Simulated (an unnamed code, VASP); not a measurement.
# InAs: VASP beside the unnamed code, part 3 of 5

One calculation is typed for both programs; each brings its own data sets. How far apart do they land? Of the first pair: The structure shown is the end of the unnamed-code relaxation below.

VASP 6.6.1 and the unnamed code.

So far: Starting point; the unnamed code: relaxation, PBEsol; VASP: single point, PBEsol, cell relaxed in part, pair 1.

## (3) VASP: single point, PBEsol, cell relaxed in part, pair 1 (continued)

Level of this step: PBEsol; plane waves and PAW (As, In_d) (VASP).

Numbers of over 12 decimals in the logs are rounded to 6 here.

OUTCAR, selected parts (step 3):

```text
ion  position               nearest neighbor table
   1  0.750  0.750  0.750-   2 2.64   2 2.64   2 2.64   2 2.64
   2  0.000  0.000  1.000-   1 2.64   1 2.64   1 2.64   1 2.64

  LATTYP: Found a body centered tetragonal cell.
 ALAT       =     4.2742541342
 C/A-ratio  =     1.4526693809

 Subroutine GETGRP returns: Found  4 space group operations
 (whereof  2 operations were pure point group operations)

The static configuration has the point symmetry C_1h.
 The point group associated with its full space group is C_2v.

   k-points           NKPTS =   1728   k-points in BZ     NKDIM =   1728   number of bands    NBANDS=     15

   dimension x,y,z NGX =    32 NGY =   32 NGZ =   32
   dimension x,y,z NGXF=    64 NGYF=   64 NGZF=   64

   ENCUT  =  500.0 eV  36.75 Ry    6.06 a.u.   7.90  7.90  7.79*2*pi/ulx,y,z

   NELECT =      18.0000    total number of electrons

 k-points in reciprocal lattice and weights: Points of the shifted mesh
   0.04166667  0.04166667  0.04166667       0.001
   0.04166667  0.04166667  0.12500000       0.001
   0.04166667  0.04166667  0.20833333       0.001
   0.04166667  0.04166667  0.29166667       0.001
   0.04166667  0.04166667  0.37500000       0.001
   0.04166667  0.04166667  0.45833333       0.001
   0.04166667  0.04166667  0.54166667       0.001
   0.04166667  0.04166667  0.62500000       0.001
   0.04166667  0.04166667  0.70833333       0.001
[...]
0.95833333  0.95833333  0.87500000       0.001
   0.95833333  0.95833333  0.95833333       0.001

 average (electrostatic) potential at core
       1 -49.7392       2 -96.6533

 E-fermi :   4.2891

 k-point     1 :       0.0417    0.0417    0.0417
  band No.  band energies     occupation
    ...
      5     -10.0456      2.00000
      6      -7.5913      2.00000
      7       3.3214      2.00000
      8       4.0425      2.00000
      9       4.1378      2.00000
     10       4.4404      0.00000
     11       7.9434      0.00000
     12       7.9829      0.00000
     13       8.0343      0.00000
     14      11.4698      0.00000
    ...

 k-point     2 :       0.0417    0.0417    0.1250
  band No.  band energies     occupation
    ...
      5     -10.0448      2.00000
      6      -7.4973      2.00000
      7       2.4969      2.00000
      8       3.7615      2.00000
      9       4.0964      2.00000
     10       5.0469      0.00000
     11       7.8501      0.00000
     12       8.0715      0.00000
     13       8.4042      0.00000
     14      12.0012      0.00000
    ...

 k-point     3 :       0.0417    0.0417    0.2083
  band No.  band energies     occupation
    ...
      5     -10.0436      2.00000
      6      -7.2751      2.00000
      7       1.3522      2.00000
      8       3.4780      2.00000
      9       3.9136      2.00000
     10       5.3775      0.00000
     11       8.1255      0.00000
     12       8.3553      0.00000
     13       8.8474      0.00000
     14      12.4054      0.00000
    ...

  Total        0.0249139      0.0249139     -0.3225955     -0.0030974      0.0000000      0.0000000
  in kB        0.7037760      0.7037760     -9.1127850     -0.0874953      0.0000000      0.0000000
  external PRESSURE =      -2.5684110 kB  Pullay stress =       0.0000000 kB

  energy-cutoff  :      500.00
  volume of cell :       56.72
      direct lattice vectors                 reciprocal lattice vectors
     0.000000000  3.022354083  3.104539053    -0.165433959  0.165433959  0.161054505
     3.022354083  0.000000000  3.104539053     0.165433959 -0.165433959  0.161054505
     3.022354083  3.022354083  0.000000000     0.165433959  0.165433959 -0.161054505

 POSITION                                       TOTAL-FORCE (eV/Angst)
 -----------------------------------------------------------------------------------
      4.53346      4.53346      4.65669         0.000000      0.000000      0.000001
      3.02229      3.02229      0.00012         0.000000     -0.000000     -0.000001
 -----------------------------------------------------------------------------------
    total drift:                                0.000001      0.000001      0.000004

  FREE ENERGIE OF THE ION-ELECTRON SYSTEM (eV)
  ---------------------------------------------------
  free  energy   TOTEN  =        -8.4877795898 eV

  energy  without entropy=       -8.4877795898  energy(sigma->0) =       -8.48777959

 total charge
# of ion       s       p       d       tot
------------------------------------------
    1        1.226   1.543   0.021   2.790
    2        0.849   0.712   9.886  11.447
--------------------------------------------------
tot          2.075   2.255   9.906  14.237

[... 3 further parts left out ...]
```

The run ends at a pressure of -0.26 GPa.

## (4) Differences

Known differences besides the potentials themselves: the data sets hold 28 valence electrons in the unnamed code (on its PAW soft_1 files) and 18 in VASP; the cutoff is 420 eV in the unnamed code and 500 eV in VASP; the unnamed code makes its cores anew for this functional, VASP keeps those of its PBE data sets; the unnamed code's pressure holds a Pulay correction, VASP's none. Total energies have different zeros and are not compared.

Both answers:

```
              quantity  unnamed  VASP  difference
        pressure (GPa)   -0.33  -0.26       -0.07
gap on the k mesh (eV)   0.301  0.303      -0.002
```

A gap on the mesh is an upper bound, since the band edges may lie between its points.

## (5) the unnamed code: relaxation, PBEsol

The two programs are compared at the cell with which this relaxation starts, whose forces are those of its first step. The cell compared in this pair holds 55.05 Å³, against 56.72 Å³ for the pair before.

The structure compared here is the start of the unnamed-code relaxation; VASP solves that cell, so the two are compared at the walk's first step.

The input, input.yaml:

```yaml
crystal:
  lattice:
    - [-0.0620600408, 2.9839791498, 3.0926332282]
    - [2.9839791498, -0.0620600408, 3.0926332282]
    - [2.921919109, 2.921919109, 0.0]
  atoms:
    - { symbol: As, position: [0.7473658354, 0.7473658354, 0.7526185124] }
    - { symbol: In, position: [0.0026341646, 0.0026341646, -0.0026185124] }
  conventional_axes: [[0, 0, 1], [1, -1, 0], [1, 1, -1]]
kpoints:
  mp_grid: { grid: [12, 12, 12], shift: [0.5, 0.5, 0.5] }
hamiltonian:
  xc: pbesol
  pseudopotentials: { kind: paw, paw: { folder: soft_1 }, xc_functional: pbe }
scf:
  occupations: { method: gaussian, width: 0.015 }
output:
  forces: true
  stress: true
  eigenvalues: true
relax:
  adjacent_minimum: "off"
  f_tol: 0.001
  max_steps: 60
  cell: { stress_tol: 0.01, fix: [a, angles] }
```

Launch:

```console
$ dft run input.yaml --threads 4 --pin off --max-ram 10240MiB --backend cpu --events-out ev --progress --plain --runs-dir out
```

The program printed:

```text
[...]
Crystal: 2 atoms, lattice volume = 55.051 Å³
Basis set: ecut = 420 eV, 1055 PW (Γ), exchange–correlation on 60×60×60 points (8 copies of the dense FFT grid, shifted against one another)
Bands: 18, of which v1, the nominal top of the filled ones, is band 14 counted from 1 (13 counted from 0)
Symmetry: 2 space group operations
[...]
k-points: 468 of 1728 (time reversal used)
[...]
k-point 467: bands = [... 10 lower, -2.7807, 1.8259, 5.9349, 6.3506, 8.7516, 11.8624, 12.2134, 14.4197]
--- Relaxed structure (4 steps of the walk, 4 accepted, 1 SCFs on fresh bases) ---
[...]
cell:  # Å, volume = 55.3527 Å³
    - [-0.062557, 2.984476, 3.108589]
    - [2.984476, -0.062557, 3.108589]
    - [2.921919, 2.921919, 0.0]
  atoms:
    - { symbol: As, position: [0.746470, 0.746470, 0.753518] }
    - { symbol: In, position: [0.0035299, 0.0035299, -0.00351847] }
[key lines of the parts left out:]
SCF converged after 6 iterations
Free energy (F): -10338.875326 eV
Fermi energy:    7.751912 eV
P = ⅓ Tr σ = 1.0359 GPa (10.359 kbar)
```

Elapsed: 56 s, on 4 threads of Arm Neoverse V1, shared host; peak memory 0.79 GiB.

(Continued in part 4 of 5.)

[Lines on the potential files, build, host, timing and source positions are cut from VASP's logs without a mark.]

[Logs are printed without paths, hosts, clocks, repeated set-up lines and the standing remarks that a program may print on its own settings, such as how far it seeks lower states.]

[Hosts, paths, dates, database ids (printed as entryN), source tags and the programs' standing remarks are cut or masked in the printed files.]

[VASP runs that did not converge can be left out without a line of their own.]
